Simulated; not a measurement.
Crystal: Ni2H.

```
Ni H
1.0
     2.51556    0.00000    0.00000
    -1.25778    2.17854    0.00000
     0.00000    0.00000    4.18371
Ni H
2 1
Direct
  0.00000 0.00000 0.77057
  0.66667 0.33333 0.28870
  0.33333 0.66667 0.02474
```

The cell comes from a database or a generator and needn't be the stable form of this composition.

```yaml
Program: an electronic-structure code
Task: relaxation of cell and atoms
Functional: r2SCAN
Potentials_or_basis: built-in PAW
Cutoff: "500 eV (not typed: the program's choice for these potentials)"
k_mesh: 12 × 12 × 7
Occupations: fermi-dirac, width 0.05 eV
Spin: collinear spin, ferromagnetic start
Starting_moments: "[1.0, 1.0, 0.0] μB"
Hubbard_terms: Ni d U = 2 eV
```

At the start: volume 7.64 Å³/atom.

Where does the relaxation end?

It ends after 19 steps and the volume is 7.90 Å³/atom (+3.3 %); space group P3m1 (No. 156, to 0.05 Å); moment 0.93 μB per cell.

Step by step:
| step | energy change (eV) | largest force (eV/Å) | volume (Å³) |
| --- | --- | --- | --- |
| 1 | 0.0000 | 0.0347 | 22.93 |
| 2 | -0.0012 | 0.0242 | 23.03 |
| 3 | -0.0018 | 0.0130 | 23.15 |
| 4 | -0.0018 | 0.0100 | 23.15 |
| 5 | -0.0018 | 0.0038 | 23.15 |
| 6 | -0.0018 | 0.0066 | 23.14 |
| 7 | -0.0018 | 0.0007 | 23.14 |
| 8 | -0.0021 | 0.0007 | 23.14 |
| 9 | -0.0112 | 0.1589 | 23.14 |
| 10 | -0.0137 | 0.1372 | 23.20 |
| 11 | -0.0223 | 0.0679 | 23.27 |
| 12 | -0.0274 | 0.0459 | 23.42 |
| 13 | -0.0290 | 0.0273 | 23.59 |
| 14 | -0.0290 | 0.0076 | 23.71 |
| 15 | -0.0290 | 0.0010 | 23.69 |
| 16 | -0.0299 | 0.0010 | 23.69 |
| 17 | -0.0298 | 0.0005 | 23.70 |
| 18 | -0.0299 | 0.0005 | 23.70 |
| 19 | -0.0299 | 0.0005 | 23.70 |

Final structure:
```xyz
3
Lattice="2.5379 0.0000 0.0000 -1.2689 2.1978 0.0000 0.0000 0.0000 4.2482" Properties=species:S:1:pos:R:3 pbc="T T T"
Ni    0.0000    0.0000    3.3444
Ni    1.2689    0.7326    1.3102
H     0.0000    1.4652   -0.0496
```

Caveat: the magnetic or orbital state may not be the lowest; the plane-wave basis is chosen anew once the cell has moved, so the energies of steps on either side of that aren't comparable; the PAW data sets come from PBE, with cores solved anew for the run's functional, which leaves a small shift of forces and pressure; the U is typed as a test and isn't derived for this compound; the starting moments weren't kept.

Time and hardware: the r2SCAN+U cell relaxation behind this (3 atoms in its input) took 18 min of wall time on 2 threads of Arm Neoverse V1, with a peak memory of 1.5 GiB. The command was `dft run input.yaml --threads 2 --pin off --max-ram 5632MiB --backend cpu --events-out ev --progress --plain --runs-dir out`. The host was shared, so the time is rough. The program was a development build.
